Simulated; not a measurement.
Input for the program (plane-wave DFT, PAW):

```yaml
crystal:
  lattice:
    - [2.0811200084, 1.2015351971, 6.5960188679]
    - [-2.0811200084, 1.2015351971, 6.5960188679]
    - [0.0, -2.4030703942, 6.5960188679]
  atoms:
    - { symbol: Te, position: [0.5991112017, 0.5991112017, 0.5991112017] }
    - { symbol: Te, position: [0.4008887983, 0.4008887983, 0.4008887983] }
    - { symbol: Pt, position: [0.8744315896, 0.8744315896, 0.8744315896] }
    - { symbol: Pt, position: [0.1255684104, 0.1255684104, 0.1255684104] }
basis:
  ecutwfc: 420
kpoints:
  mp_grid: { grid: [12, 12, 12] }
hamiltonian:
  xc: pbe
scf:
  occupations: { method: gaussian, width: 0.1 }
output:
  forces: true
  stress: true
  eigenvalues: true
```

Command:
```bash
dft run input.yaml --threads 1 --pin off --max-ram 1331MiB --backend cpu --events-out ev --progress --plain --runs-dir out
```

Computed with an electronic-structure code, DFT PBE, scalar-relativistic, plane waves, PAW.

Part of what the program printed, abridged (iterations and final results):

```
SCF iter   1: F=—  HF=-39007.037913 eV  |F-HF|=—  |Δ(HF+E_count)|=         —  Δρ=3.36e-3  dr2=1.19e-2  ethr=1.77e-3  ⟨swp⟩=6.8  Hψ=31022  notcnv=0  defer=13
SCF iter   2: F=—  HF=-39007.039130 eV  |F-HF|=—  |Δ(HF+E_count)|=   1.22e-3  Δρ=1.90e-3  dr2=4.63e-3  ethr=1.75e-5  ⟨swp⟩=2.0  Hψ=14320  notcnv=0  defer=49
SCF iter   3: F=—  HF=-39007.038115 eV  |F-HF|=—  |Δ(HF+E_count)|=   1.01e-3  Δρ=4.00e-4  dr2=2.08e-4  ethr=6.81e-6  ⟨swp⟩=2.0  Hψ=12245  notcnv=0  defer=49
SCF iter   4: F=—  HF=-39007.038091 eV  |F-HF|=—  |Δ(HF+E_count)|=   2.35e-5  Δρ=9.38e-5  dr2=7.85e-6  ethr=3.06e-7  ⟨swp⟩=2.0  Hψ=12263  notcnv=0  defer=49
SCF iter   5: F=—  HF=-39007.038096 eV  |F-HF|=—  |Δ(HF+E_count)|=   4.16e-6  Δρ=2.93e-5  dr2=9.82e-7  ethr=1.15e-8  ⟨swp⟩=2.2  Hψ=12224  notcnv=0  defer=49
SCF iter   6: F=-39007.038096 eV  HF=-39007.038096 eV  |F-HF|=8.59e-10  |Δ(HF+E_count)|=   5.71e-8  Δρ=7.06e-6  dr2=4.19e-8  ethr=1.47e-10  ⟨swp⟩=8.2  Hψ=39495  notcnv=0
SCF 1 converged in 6 iterations: F = -39007.038096 eV  dr2 = 4.19e-8
SCF converged after 6 iterations
Free energy (F): -39007.038096 eV
Harris-Foulkes:  -39007.038096 eV  (|F-HF|=8.59e-10)
Internal energy: -39007.028398 eV  (E = F + TS)
E sigma→0 (E₀):  -39007.033247 eV
Entropy (-TS):   -0.009698 eV (-2.424 meV/atom)
Fermi energy:    12.796809 eV
--- Per-component energies (eV) ---
  E_band       = -1025.602739
  E_kinetic    = 1632.630233
  E_local      = -7025.885716  (includes V_loc(G=0)·N_el)
  E_nonlocal   = -221.017253
  E_hartree    = 3369.330646
  E_xc         = -769.990550
  E_vxc        = -811.042482  (∫ρ·V_xc dr)
  E_paw        = -28233.742221  (= ΣΔE_a)
  E_vpaw       = -1338.945912  (= ΣTr[D̂ρ^β])
  E_aug_tail   = -0.000007  (compensation charges beyond the density's cutoff)
  E_ewald      = -7758.353529
  E_smearing   = -0.009698  (= −TS)
--- Forces (eV/Å), atoms counted from 1 ---
  atom   1  Te     0.00000000     0.00000000    -0.45487998
  atom   2  Te     0.00000000     0.00000000     0.45487998
  atom   3  Pt     0.00000000     0.00000000    -0.78198969
  atom   4  Pt     0.00000000     0.00000000     0.78198969
--- Stress (GPa, compression-positive) ---
       -7.665474       0.000000       0.000000
        0.000000      -7.665474       0.000000
        0.000000       0.000000      -2.908686
  P = ⅓ Tr σ = -6.0799 GPa (-60.799 kbar)
--- Band table (eV; the first three rows and the last of 189) ---
  k-point 0: bands = ["-85.2900", "-85.2817", "-39.6071", "-39.6071", "-39.5450", "-39.5450", "-39.4115", "-39.3558", "-24.4659", "-24.4659", "-24.4626", "-24.4626", "-24.4463", "-24.4463", "-24.4433", "-24.4433", "-24.4402", "-24.4392", "0.0647", "1.5296", "6.8170", "8.0076", "8.0076", "8.5090", "8.5090", "9.2156", "10.1043", "10.1043", "10.8999", "10.8999", "11.1398", "13.3624", "13.3624", "13.5699", "14.1452", "15.3046", "15.3046", "17.2644", "18.6515", "18.6818", "18.6818"]
  k-point 1: bands = ["-85.2898", "-85.2818", "-39.6076", "-39.6069", "-39.5466", "-39.5446", "-39.4100", "-39.3563", "-24.4659", "-24.4658", "-24.4627", "-24.4625", "-24.4464", "-24.4463", "-24.4434", "-24.4431", "-24.4401", "-24.4391", "0.1226", "1.5470", "6.8812", "8.0215", "8.0392", "8.3808", "8.5783", "9.2446", "9.9635", "10.0094", "10.9053", "10.9287", "11.2136", "12.6298", "13.3259", "13.9748", "14.4546", "14.8223", "15.1054", "17.4729", "18.2719", "18.7508", "18.8936"]
  k-point 2: bands = ["-85.2895", "-85.2821", "-39.6090", "-39.6061", "-39.5507", "-39.5434", "-39.4058", "-39.3577", "-24.4659", "-24.4656", "-24.4630", "-24.4622", "-24.4466", "-24.4465", "-24.4437", "-24.4428", "-24.4399", "-24.4387", "0.2881", "1.5967", "7.0351", "7.9524", "8.0713", "8.2350", "8.7675", "9.2702", "9.8062", "9.8497", "10.8835", "10.9401", "11.2470", "11.9156", "13.2284", "13.3307", "14.3503", "14.6413", "15.0979", "17.6707", "18.0449", "18.7438", "19.4075"]
  k-point 188: bands = ["-85.2900", "-85.2817", "-39.6071", "-39.6071", "-39.5450", "-39.5450", "-39.4115", "-39.3559", "-24.4659", "-24.4659", "-24.4626", "-24.4626", "-24.4467", "-24.4467", "-24.4428", "-24.4428", "-24.4417", "-24.4378", "0.5206", "0.8343", "8.0536", "8.0536", "8.0906", "8.4070", "8.4070", "8.6788", "10.1540", "10.1540", "10.9202", "10.9202", "11.1740", "11.7336", "13.9395", "13.9395", "14.4156", "14.4156", "15.9644", "16.6593", "17.2812", "19.1789", "19.1789"]
```

Self-consistency was reached.

Spin–orbit coupling is left out, which can shift energies with elements as heavy as these.

The PBE single point behind this (4 atoms in its input) took 41 s of wall time on one thread (processor not recorded). The program was a development build.
